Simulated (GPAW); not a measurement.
The system is LiCl.

```
Cl Li
1.0
     0.00000    2.56477    2.56477
     2.56477    0.00000    2.56477
     2.56477    2.56477    0.00000
Cl Li
1 1
Direct
  0.50000 0.50000 0.50000
  0.00000 0.00000 0.00000
```

- Program: GPAW 26.7.0
- Task: relaxation of cell and atoms
- Functional: PBEsol
- Potentials or basis: PAW data sets generated in the run's folder for this functional
- Cutoff: 800 eV
- Basis: pw
- k mesh: 9 × 9 × 9
- Occupations: fermi-dirac, width 0.05 eV
- Spin: no spin polarisation

At the start: pressure -1.2 GPa; volume 16.87 Å³/atom.

Problem. Where does the relaxation end?

Solution. Over 3 steps the energy falls by 2.1 meV/atom and the volume is 16.25 Å³/atom (-3.7 %); space group Fm-3m (No. 225, to 0.05 Å).

Step by step:
```tsv
step	energy change (eV)	largest force (eV/Å)	pressure (GPa)	volume (Å³)
1	0.0000	0.0000	-1.17	33.74
2	-0.0006	0.0000	-1.09	33.65
3	-0.0043	0.0000	0.05	32.50
```

Final structure:
```
CELL_PARAMETERS angstrom
0.00000 2.53287 2.53287
2.53287 0.00000 2.53287
2.53287 2.53287 0.00000
ATOMIC_POSITIONS crystal
Cl 0.50000 0.50000 0.50000
Li 0.00000 0.00000 0.00000
```

Caveat: the real-space grid changes only in steps as the cell moves.

Timing: the PBEsol cell relaxation behind this (2 atoms in its input) took 35 s on one thread of Arm Neoverse V1. The host was shared with other jobs.
